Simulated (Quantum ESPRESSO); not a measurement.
# HgS (Fm-3m) in Quantum ESPRESSO: equation of state

How stiff is HgS in PBE, and what volume does it want? The cell is scaled to several volumes.

All numbers are computed with Quantum ESPRESSO 7.5; they aren't measurements. Logs are shortened: lines on timing, memory, paths and dates and some standing lists are left out, and cuts for length are marked.

## 1. Starting point

The structure is cubic, space group Fm-3m (No. 225). The conventional cell has a = 5.582 Å, b = 5.582 Å, c = 5.582 Å, α = 90.00°, β = 90.00°, γ = 90.00°. Around Hg (site symmetry m-3m) lie 6 S at 2.79 Å. S (site symmetry m-3m) has 6 Hg at 2.79 Å as nearest neighbours.

Measurements of this composition are mostly on another form, of space group No. 152.

## 2. Single point, PBE, 20.43 Å³/atom

The input, pw.in:

```
&CONTROL
  calculation = 'scf'
  prefix = 'pwscf'
  outdir = './tmp'
  pseudo_dir = './pseudo'
  tprnfor = .true.
  tstress = .true.
  disk_io = 'nowf'
/
&SYSTEM
  ibrav = 0
  nat = 2
  ntyp = 2
  ecutwfc = 60
  ecutrho = 440
  nbnd = 20
  occupations = 'smearing'
  smearing = 'fd'
  degauss = 0.00367493
/
&ELECTRONS
  conv_thr = 4d-10
  electron_maxstep = 120
  mixing_beta = 0.5
/
ATOMIC_SPECIES
Hg   200.5920 Hg_ONCV_PBE-1.0.oncvpsp.upf
S     32.0600 s_pbe_v1.4.uspp.F.UPF
CELL_PARAMETERS angstrom
   0.0000000000    2.7337946267    2.7337946267
   2.7337946267    0.0000000000    2.7337946267
   2.7337946267    2.7337946267    0.0000000000
ATOMIC_POSITIONS crystal
Hg     0.0000000000    0.0000000000    0.0000000000
S      0.5000000000    0.5000000000    0.5000000000
K_POINTS automatic
8 8 8 0 0 0
```

Potentials or basis: SSSP 1.3 efficiency PBE.

Run with:

```sh
OMP_NUM_THREADS=1 pw.x -in pw.in > pw.out
```

pw.out:

```text
This program is part of the open-source Quantum ESPRESSO suite
     for quantum simulation of materials; please cite
         "P. Giannozzi et al., J. Phys.:Condens. Matter 21 395502 (2009);
         "P. Giannozzi et al., J. Phys.:Condens. Matter 29 465901 (2017);
         "P. Giannozzi et al., J. Chem. Phys. 152 154105 (2020);
     in publications or presentations arising from this work. More details at

     Message from routine setup:
     using ibrav=0 with symmetry is DISCOURAGED, use correct ibrav instead

     G-vector sticks info
     --------------------
     sticks:   dense  smooth     PW     G-vecs:    dense   smooth      PW
     Sum        1627     877    265                43143    17261    2891

     Using Slab Decomposition

     bravais-lattice index     =            0
     lattice parameter (alat)  =       7.3060  a.u.
     unit-cell volume          =     275.7555 (a.u.)^3
     number of atoms/cell      =            2
     number of atomic types    =            2
     number of electrons       =        26.00
     number of Kohn-Sham states=           20
     kinetic-energy cutoff     =      60.0000  Ry
     charge density cutoff     =     440.0000  Ry
     scf convergence threshold =      4.0E-10
     mixing beta               =       0.5000
     number of iterations used =            8  plain     mixing
     Exchange-correlation=  SLA  PW   PBX  PBC
                           (   1   4   3   4   0   0   0)

     celldm(1)=   7.306001  celldm(2)=   0.000000  celldm(3)=   0.000000
     celldm(4)=   0.000000  celldm(5)=   0.000000  celldm(6)=   0.000000

     crystal axes: (cart. coord. in units of alat)
               a(1) = (   0.000000   0.707107   0.707107 )
               a(2) = (   0.707107   0.000000   0.707107 )
               a(3) = (   0.707107   0.707107   0.000000 )

     reciprocal axes: (cart. coord. in units 2 pi/alat)
               b(1) = ( -0.707107  0.707107  0.707107 )
               b(2) = (  0.707107 -0.707107  0.707107 )
               b(3) = (  0.707107  0.707107 -0.707107 )

     PseudoPot. # 1 for Hg read from file:
     Hg_ONCV_PBE-1.0.oncvpsp.upf
     Pseudo is Norm-conserving, Zval = 20.0
     Generated using ONCVPSP code by D. R. Hamann
     Using radial grid of 1262 points,  8 beta functions with:
                l(1) =   0
                l(2) =   0
                l(3) =   1
                l(4) =   1
                l(5) =   2
                l(6) =   2
                l(7) =   3
                l(8) =   3

     PseudoPot. # 2 for S  read from file:
     s_pbe_v1.4.uspp.F.UPF
     Pseudo is Ultrasoft + core correction, Zval =  6.0
     Generated by new atomic code, or converted to UPF format
     Using radial grid of  907 points,  6 beta functions with:
                l(1) =   0
                l(2) =   0
                l(3) =   1
                l(4) =   1
                l(5) =   2
                l(6) =   2
     Q(r) pseudized with  8 coefficients,  rinner =    1.300   1.300   1.300
                                                       1.300   1.300

     atomic species   valence    mass     pseudopotential
     Hg               20.00   200.59200     Hg( 1.00)
     S                 6.00    32.06000     S ( 1.00)

     48 Sym. Ops., with inversion, found

   Cartesian axes

     site n.     atom                  positions (alat units)
         1        Hg     tau(   1) = (   0.0000000   0.0000000   0.0000000  )
         2        S      tau(   2) = (   0.7071068   0.7071068   0.7071068  )

     number of k points=    29  Fermi-Dirac smearing, width (Ry)=  0.0037
                       cart. coord. in units 2pi/alat
        k(    1) = (   0.0000000   0.0000000   0.0000000), wk =   0.0039062
        k(    2) = (   0.0883883   0.0883883  -0.0883883), wk =   0.0312500
        k(    3) = (   0.1767767   0.1767767  -0.1767767), wk =   0.0312500
        k(    4) = (   0.2651650   0.2651650  -0.2651650), wk =   0.0312500
        k(    5) = (  -0.3535534  -0.3535534   0.3535534), wk =   0.0156250
        k(    6) = (   0.1767767   0.0000000   0.0000000), wk =   0.0234375
[... 21 lines left out ...]
        k(   28) = (  -0.7071068   0.1767767  -0.0000000), wk =   0.0468750
        k(   29) = (  -0.7071068   0.3535534   0.0000000), wk =   0.0234375

     Dense  grid:    43143 G-vectors     FFT dimensions: (  50,  50,  50)

     Smooth grid:    17261 G-vectors     FFT dimensions: (  40,  40,  40)

     Initial potential from superposition of free atoms

     starting charge      25.9999, renormalised to      26.0000
     Starting wfcs are   14 randomized atomic wfcs +    6 random wfcs

     Self-consistent Calculation

     iteration #  1     ecut=    60.00 Ry     beta= 0.50
     Davidson diagonalization with overlap
     ethr =  1.00E-02,  avg # of iterations =  7.2

     Threshold (ethr) on eigenvalues was too large:
     Diagonalizing with lowered threshold

     Davidson diagonalization with overlap
     ethr =  4.33E-04,  avg # of iterations =  2.8

     total energy              =    -334.19711700 Ry
     estimated scf accuracy    <       0.10917167 Ry

     iteration #  2     ecut=    60.00 Ry     beta= 0.50
     Davidson diagonalization with overlap
     ethr =  4.20E-04,  avg # of iterations =  2.3

     total energy              =    -334.23046804 Ry
     estimated scf accuracy    <       0.01703905 Ry

     iteration #  3     ecut=    60.00 Ry     beta= 0.50
     Davidson diagonalization with overlap
     ethr =  6.55E-05,  avg # of iterations =  3.5

     total energy              =    -334.23338382 Ry
     estimated scf accuracy    <       0.00090448 Ry

     iteration #  4     ecut=    60.00 Ry     beta= 0.50
     Davidson diagonalization with overlap
     ethr =  3.48E-06,  avg # of iterations =  6.8

     total energy              =    -334.23351991 Ry
     estimated scf accuracy    <       0.00008333 Ry

     iteration #  5     ecut=    60.00 Ry     beta= 0.50
     Davidson diagonalization with overlap
     ethr =  3.21E-07,  avg # of iterations =  2.4

     total energy              =    -334.23354540 Ry
     estimated scf accuracy    <       0.00000342 Ry

     iteration #  6     ecut=    60.00 Ry     beta= 0.50
     Davidson diagonalization with overlap
     ethr =  1.31E-08,  avg # of iterations =  4.0

[... 48 lines left out ...]

  -103.0967 -51.4277 -51.4257 -51.4257  -0.9372   3.8828   4.3450   4.3450
     5.3837   5.3837   6.3776  11.5552  11.5552  14.4564  16.5402  16.8998
    16.8998  23.4625  23.4625  23.8603

          k = 0.1768 0.0000 0.0000 (  2149 PWs)   bands (ev):

  -103.0967 -51.4256 -51.4254 -51.4254  -2.0412   4.7485   4.9585   5.0375
     5.0423   5.0423   8.7913   9.8719   9.8719  12.7151  19.2050  19.8083
    20.3119  20.3119  23.8478  24.0703

          k = 0.2652 0.0884-0.0884 (  2158 PWs)   bands (ev):

  -103.0967 -51.4262 -51.4256 -51.4255  -1.7442   4.5056   4.8740   4.8788
     5.1172   5.1999   7.7411   9.9695  10.3211  13.8404  17.3483  18.7802
    19.6705  20.8372  23.4818  23.5763

          k = 0.3536 0.1768-0.1768 (  2150 PWs)   bands (ev):

  -103.0967 -51.4270 -51.4257 -51.4257  -1.3069   4.2895   4.6334   4.6475
     5.2410   5.3433   6.7848  10.4195  10.8135  14.3554  16.1392  18.3422
    18.5766  21.6233  23.7183  23.7196

          k =-0.2652-0.4419 0.4419 (  2166 PWs)   bands (ev):

  -103.0967 -51.4275 -51.4259 -51.4258  -0.9808   4.0862   4.4435   4.4711
     5.3569   5.3960   6.4169  10.7348  11.0231  14.5761  15.5861  17.6445
    18.4261  22.6124  23.6593  24.8266

          k =-0.1768-0.3536 0.3536 (  2155 PWs)   bands (ev):

  -103.0967 -51.4274 -51.4259 -51.4257  -1.0462   4.0972   4.3923   4.5911
     5.3319   5.3915   6.5034  10.2589  11.4585  15.2055  15.3232  17.3124
    18.3863  22.7215  23.3440  24.3957

          k =-0.0884-0.2652 0.2652 (  2155 PWs)   bands (ev):

  -103.0967 -51.4268 -51.4258 -51.4255  -1.4411   4.4058   4.4931   4.8006
     5.1998   5.3192   7.0391   9.8055  11.3664  14.6767  16.4604  17.9108
    18.3940  21.7348  23.3854  23.7813

          k = 0.0000-0.1768 0.1768 (  2153 PWs)   bands (ev):

  -103.0967 -51.4260 -51.4256 -51.4254  -1.8570   4.6960   4.7441   4.9169
     5.0860   5.1797   7.8972   9.7408  10.8154  13.4014  18.3025  18.8490
    19.3154  21.1740  22.8961  23.3873

          k = 0.3536 0.0000 0.0000 (  2141 PWs)   bands (ev):

  -103.0967 -51.4264 -51.4258 -51.4258  -1.6087   4.4154   4.8524   5.1071
     5.1760   5.1760   8.1963   9.4826   9.4826  13.3406  17.5758  18.7866
    20.2684  20.2684  24.6902  25.9449

          k = 0.4419 0.0884-0.0884 (  2155 PWs)   bands (ev):

  -103.0967 -51.4269 -51.4260 -51.4259  -1.3394   4.4719   4.7891   4.9523
     5.2786   5.3560   7.3977   9.4866   9.6806  12.4902  17.8270  18.6095
    20.1023  21.1573  24.7030  25.4921

          k =-0.1768-0.5303 0.5303 (  2166 PWs)   bands (ev):

  -103.0967 -51.4273 -51.4263 -51.4260  -1.0758   4.5466   4.7131   4.7610
     5.4018   5.4282   6.6338   9.3287   9.9766  12.7465  17.2390  19.1079
    19.3222  22.1555  24.1953  25.6528

          k =-0.0884-0.4419 0.4419 (  2170 PWs)   bands (ev):

  -103.0967 -51.4272 -51.4265 -51.4259  -0.9862   4.3224   4.5226   4.8580
     5.3765   5.4753   6.6631   8.7365  10.7387  13.6842  16.7916  18.4269
    18.8841  22.9077  23.0594  25.6988

          k = 0.0000-0.3536 0.3536 (  2151 PWs)   bands (ev):

  -103.0967 -51.4270 -51.4263 -51.4257  -1.1460   4.2252   4.4456   4.8562
     5.2740   5.4428   7.0056   8.8115  11.3689  14.8372  16.1122  17.7991
    18.3182  21.9797  24.3717  25.8431

          k = 0.5303-0.0000 0.0000 (  2156 PWs)   bands (ev):

  -103.0967 -51.4272 -51.4261 -51.4261  -1.2778   4.7479   4.9000   5.1775
     5.3851   5.3851   7.7768   8.9359   8.9359  10.7925  18.2160  19.6746
    21.2933  21.2933  25.4061  26.1825

          k =-0.0884-0.6187 0.6187 (  2167 PWs)   bands (ev):

  -103.0967 -51.4274 -51.4263 -51.4262  -1.1591   4.7236   5.0469   5.2344
     5.4715   5.6948   7.1034   8.2150   9.0484  10.9475  18.0529  19.9816
    21.2246  22.0445  24.8813  25.6927

          k = 0.0000-0.5303 0.5303 (  2171 PWs)   bands (ev):

  -103.0967 -51.4272 -51.4267 -51.4261  -1.0397   4.6430   4.7750   5.1101
     5.4424   5.7386   7.1150   7.4711   9.7657  12.2502  17.8041  19.5307
    20.0065  22.0711  23.6186  26.4426

          k =-0.7071 0.0000 0.0000 (  2200 PWs)   bands (ev):

  -103.0967 -51.4275 -51.4263 -51.4263  -1.1908   4.7051   5.2070   5.5057
     5.5057   6.2008   6.6330   8.6595   8.6595   9.6891  18.0354  20.6903
    22.3120  22.3120  25.2316  25.2316

          k = 0.3536 0.1768 0.0000 (  2155 PWs)   bands (ev):

  -103.0967 -51.4267 -51.4259 -51.4256  -1.4518   4.3613   4.7313   4.8436
     5.2028   5.3305   7.3928   9.3137  10.7465  13.9923  16.8325  18.3590
    19.1527  21.1447  24.2085  25.2211

          k =-0.2652-0.4419 0.6187 (  2165 PWs)   bands (ev):

  -103.0967 -51.4272 -51.4262 -51.4258  -1.1246   4.3196   4.5441   4.7868
     5.3140   5.4332   6.8053   9.2729  10.6862  14.0158  16.4327  18.4588
    18.7302  22.0448  24.4011  25.0639

          k =-0.1768-0.3536 0.5303 (  2174 PWs)   bands (ev):

  -103.0967 -51.4274 -51.4263 -51.4259  -0.9761   4.2842   4.5726   4.6973
     5.3987   5.4309   6.4914   9.5565  10.3075  14.2105  16.0934  18.4236
    18.9169  22.9889  23.4260  25.3697

          k =-0.1768-0.5303 0.7071 (  2170 PWs)   bands (ev):

  -103.0967 -51.4272 -51.4263 -51.4260  -1.1680   4.7339   4.7746   4.8631
     5.3919   5.5036   7.1992   8.7410   9.3744  12.2146  18.2010  18.4419
    20.3622  21.9036  24.9378  26.1550

          k =-0.0884-0.4419 0.6187 (  2179 PWs)   bands (ev):

  -103.0967 -51.4271 -51.4266 -51.4261  -1.0311   4.5778   4.7898   4.9550
     5.4565   5.7123   6.8674   8.3191   9.0752  13.1352  17.6206  18.8035
    19.5254  22.8181  24.1635  25.6802

          k = 0.0000-0.3536 0.5303 (  2172 PWs)   bands (ev):

  -103.0967 -51.4270 -51.4267 -51.4260  -1.0094   4.4211   4.6747   4.8916
     5.4073   5.5857   6.9807   8.1803   9.8523  13.9192  16.8630  18.6474
    19.0882  22.8257  23.5200  26.4606

          k =-0.7071 0.1768-0.0000 (  2170 PWs)   bands (ev):

  -103.0967 -51.4273 -51.4264 -51.4263  -1.1054   4.7456   4.9028   5.2295
     5.5059   6.0640   7.0970   7.8302   8.4564  11.7167  18.1389  19.9794
    20.1005  22.9445  24.8733  25.2024

          k =-0.7071 0.3536 0.0000 (  2180 PWs)   bands (ev):

  -103.0967 -51.4269 -51.4269 -51.4263  -1.0137   4.5537   4.9058   4.9058
     5.5060   5.9878   7.5831   7.8699   7.8699  13.7218  17.7852  18.7899
    18.7899  24.1103  24.1103  25.1736

     the Fermi energy is    11.4216 ev

!    total energy              =    -334.23354708 Ry
     estimated scf accuracy    <          5.1E-11 Ry
     smearing contrib. (-TS)   =      -0.00060309 Ry
     internal energy E=F+TS    =    -334.23294399 Ry

     The total energy is F=E-TS. E is the sum of the following terms:
     one-electron contribution =    -170.59600805 Ry
     hartree contribution      =      91.08631772 Ry
     xc contribution           =     -35.93871236 Ry
     ewald contribution        =    -218.78454131 Ry

     convergence has been achieved in   9 iterations

     Forces acting on atoms (cartesian axes, Ry/au):

     atom    1 type  1   force =     0.00000000    0.00000000    0.00000000
     atom    2 type  2   force =     0.00000000    0.00000000   -0.00000000

     Total force =     0.000000     Total SCF correction =     0.000000

     Computing stress (Cartesian axis) and pressure

          total   stress  (Ry/bohr**3)                   (kbar)     P=       37.42
   0.00025435   0.00000000   0.00000000           37.42        0.00        0.00
   0.00000000   0.00025435   0.00000000            0.00       37.42        0.00
   0.00000000   0.00000000   0.00025435            0.00        0.00       37.42

=------------------------------------------------------------------------------=
   JOB DONE.
=------------------------------------------------------------------------------=
```

Run time: 32 s. Hardware: 1 thread of Arm Neoverse V1, shared host; peak memory 0.23 GiB.

What came out:

```yaml
Free_energy: -4547.4791 eV
Pressure: 3.7 GPa
Band_gap_on_the_k_mesh: none (metal or under the smearing width)
```

## 3. Single point, PBE, 20.87 Å³/atom

pw.in, as its differences from that of step 2:

```diff
@@ -29,5 +29,5 @@
 CELL_PARAMETERS angstrom
-   0.0000000000    2.7337946267    2.7337946267
-   2.7337946267    0.0000000000    2.7337946267
-   2.7337946267    2.7337946267    0.0000000000
+   0.0000000000    2.7530473358    2.7530473358
+   2.7530473358    0.0000000000    2.7530473358
+   2.7530473358    2.7530473358    0.0000000000
 ATOMIC_POSITIONS crystal
```

Potentials or basis: SSSP 1.3 efficiency PBE.

Run with:

```sh
OMP_NUM_THREADS=1 pw.x -in pw.in > pw.out
```

Wall time 32 s (1 thread of Arm Neoverse V1, shared host); peak memory 0.23 GiB.

It converged, with:

```yaml
Free_energy: -4547.4949 eV
Pressure: 2.0 GPa
Band_gap_on_the_k_mesh: none (metal or under the smearing width)
```

## 4. Single point, PBE, 21.30 Å³/atom

pw.in, as its differences from that of step 3:

```diff
@@ -29,5 +29,5 @@
 CELL_PARAMETERS angstrom
-   0.0000000000    2.7530473358    2.7530473358
-   2.7530473358    0.0000000000    2.7530473358
-   2.7530473358    2.7530473358    0.0000000000
+   0.0000000000    2.7720344692    2.7720344692
+   2.7720344692    0.0000000000    2.7720344692
+   2.7720344692    2.7720344692    0.0000000000
 ATOMIC_POSITIONS crystal
```

Run with:

```sh
OMP_NUM_THREADS=1 pw.x -in pw.in > pw.out
```

It took 33 s on 1 thread of Arm Neoverse V1, shared host; peak memory 0.23 GiB.

The run converged. Its results:

```yaml
Free_energy: -4547.5020 eV
Pressure: 0.5 GPa
Band_gap_on_the_k_mesh: none (metal or under the smearing width)
```

## 5. Single point, PBE, 21.74 Å³/atom

pw.in, as its differences from that of step 4:

```diff
@@ -29,5 +29,5 @@
 CELL_PARAMETERS angstrom
-   0.0000000000    2.7720344692    2.7720344692
-   2.7720344692    0.0000000000    2.7720344692
-   2.7720344692    2.7720344692    0.0000000000
+   0.0000000000    2.7907650000    2.7907650000
+   2.7907650000    0.0000000000    2.7907650000
+   2.7907650000    2.7907650000    0.0000000000
 ATOMIC_POSITIONS crystal
```

Run with:

```sh
OMP_NUM_THREADS=1 pw.x -in pw.in > pw.out
```

Wall time 34 s (1 thread of Arm Neoverse V1, shared host); peak memory 0.24 GiB.

Results (log left out):

```yaml
Free_energy: -4547.5012 eV
Pressure: -0.9 GPa
Band_gap_on_the_k_mesh: none (metal or under the smearing width)
```

## 6. Single point, PBE, 22.17 Å³/atom

pw.in, as its differences from that of step 5:

```diff
@@ -29,5 +29,5 @@
 CELL_PARAMETERS angstrom
-   0.0000000000    2.7907650000    2.7907650000
-   2.7907650000    0.0000000000    2.7907650000
-   2.7907650000    2.7907650000    0.0000000000
+   0.0000000000    2.8092474260    2.8092474260
+   2.8092474260    0.0000000000    2.8092474260
+   2.8092474260    2.8092474260    0.0000000000
 ATOMIC_POSITIONS crystal
```

Potentials or basis: SSSP 1.3 efficiency PBE.

Run with:

```sh
OMP_NUM_THREADS=1 pw.x -in pw.in > pw.out
```

Wall time 34 s (1 thread of Arm Neoverse V1, shared host); peak memory 0.24 GiB.

It converged, with:

- Free energy: -4547.4936 eV
- Pressure: -2.0 GPa
- Band gap on the k mesh: none (metal or under the smearing width)

## 7. Single point, PBE, 22.60 Å³/atom

pw.in, as its differences from that of step 6:

```diff
@@ -29,5 +29,5 @@
 CELL_PARAMETERS angstrom
-   0.0000000000    2.8092474260    2.8092474260
-   2.8092474260    0.0000000000    2.8092474260
-   2.8092474260    2.8092474260    0.0000000000
+   0.0000000000    2.8274898036    2.8274898036
+   2.8274898036    0.0000000000    2.8274898036
+   2.8274898036    2.8274898036    0.0000000000
 ATOMIC_POSITIONS crystal
```

Run with:

```sh
OMP_NUM_THREADS=1 pw.x -in pw.in > pw.out
```

Wall time 35 s (1 thread of Arm Neoverse V1, shared host); peak memory 0.25 GiB.

Results (log left out):

```
Free energy            : -4547.4799 eV
Pressure               : -3.1 GPa
Band gap on the k mesh : none (metal or under the smearing width)
```

## 8. Single point, PBE, 23.04 Å³/atom

pw.in, as its differences from that of step 7:

```diff
@@ -29,5 +29,5 @@
 CELL_PARAMETERS angstrom
-   0.0000000000    2.8274898036    2.8274898036
-   2.8274898036    0.0000000000    2.8274898036
-   2.8274898036    2.8274898036    0.0000000000
+   0.0000000000    2.8454997784    2.8454997784
+   2.8454997784    0.0000000000    2.8454997784
+   2.8454997784    2.8454997784    0.0000000000
 ATOMIC_POSITIONS crystal
```

Run with:

```sh
OMP_NUM_THREADS=1 pw.x -in pw.in > pw.out
```

Wall time 39 s (1 thread of Arm Neoverse V1, shared host); peak memory 0.25 GiB.

The run converged. Its results:

* Free energy: -4547.4609 eV
* Pressure: -4.0 GPa
* Band gap on the k mesh: none (metal or under the smearing width)

## 9. Equation of state, PBE

Potentials or basis: SSSP 1.3 efficiency PBE.

No new run: the results of the series are fitted here.

What came out:

```yaml
Equilibrium_volume: 21.47 Å³/atom
Bulk_modulus: 67 GPa
Pressure_derivative_of_the_bulk_modulus: 5.2
```

Energy against volume, from the lowest point:
```
volume (Å³/atom)  energy (meV/atom)
          20.431              11.45
          20.866               3.52
          21.301               0.00
          21.736               0.37
          22.170               4.19
          22.605              11.03
          23.040              20.54
```
